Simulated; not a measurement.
Runs of the program on TaC. The structure is cubic, space group Fm-3m (No. 225). Conventional cell: a = 4.446 Å, b = 4.446 Å, c = 4.446 Å, α = 90.00°, β = 90.00°, γ = 90.00°. Ta (site symmetry m-3m) is surrounded by 6 C at 2.22 Å. Around C (site symmetry m-3m) lie 6 Ta at 2.22 Å.

| task | level | potentials or basis | spin | U | cell | k mesh | cutoff (eV) | smearing | hubbard projectors | double counting | atoms under strain | other keys | mesh quality | gap on the mesh (eV) | pressure (GPa) |
| --- | --- | --- | --- | --- | --- | --- | --- | --- | --- | --- | --- | --- | --- | --- | --- |
| electron localisation function | r2SCAN+D3(BJ)+U | built-in PAW | SOC, no magnetisation | Ta d U = 6.2 eV | as given | 10 × 10 × 10 | 500 | methfessel-paxton 0.1 eV | atomic | fll | - | - | not flagged | none | (b) |
| projected density of states | r2SCAN+rVV10 | built-in PAW | off | - | as given | 10 × 10 × 10 | 500 | methfessel-paxton 0.1 eV | - | - | - | - | not flagged | none | 1.8 |
| single point | LC-wPBE+D3(BJ)-ATM | built-in PAW | off | - | as given | 6 × 6 × 6 | 420 | fermi-dirac 0.1 eV | - | - | - | scf.mixing.preconditioner = ldos | coarse | none | -15.1 |
| single point | PBE+U | built-in PAW | off | Ta d U = 4 eV | as given | 10 × 10 × 10 | 420 | methfessel-paxton 0.05 eV | ortho-atomic (the default) | fll (the default) | - | - | not flagged | none | (a) |
| atomic charges | PBE | built-in PAW | SOC, no magnetisation | - | as given | 7 × 7 × 7 | 420 | methfessel-paxton 0.1 eV | - | - | - | hamiltonian.xc = pbe | not flagged | none | 6.2 |
| elastic constants | BLYP+D3(BJ) | JTH PAW | off | - | volume scaled by 0.96 | 9 × 9 × 9 | 1290 | gaussian 0.05 eV | - | - | relaxed | - | not flagged | none | 15.6 |

**Question.** Estimate the missing entries.

**Answer.** (a) 9.7; (b) -14.1.

Caveats: some runs use coarse meshes; pairwise dispersion overbinds metals, which lowers pressure and volume (some runs); the PAW data sets come from PBE, with cores solved anew for the run's functional, which leaves a small shift of forces and pressure (some runs); U without spin polarisation on a metal has little footing (some runs); the U is typed as a test and isn't derived for this compound (some runs); the dispersion damping was fitted for another functional or another form of the correction (some runs); so large a pressure means that the cell lies far from this level's equilibrium, or that cutoff or potentials fall short (some runs); the thresholds are loose for stress (some runs).

A k mesh can miss the band edges, and rows without SOC leave out spin-orbit coupling on Ta.

A gap of «none» marks a metal or a gap under the smearing width.

Timing: 6 timed runs behind this (inputs of 2 atoms) took 1.3 to 13 s of wall time each (median 7.8 s), on one thread of AMD EPYC 9B45 (Zen 5). For example: PBE+U single point, 1.3 s; BLYP+D3(BJ) elastic-constant run, 9.9 s. Launch command: `dft run input.yaml --threads 1 --pin off --max-ram 2560MiB --backend cpu --events-out ev --progress --plain --runs-dir out`. The times give a sense of scale, and aren't a controlled comparison. The hosts were shared with other jobs. The program was a development build.
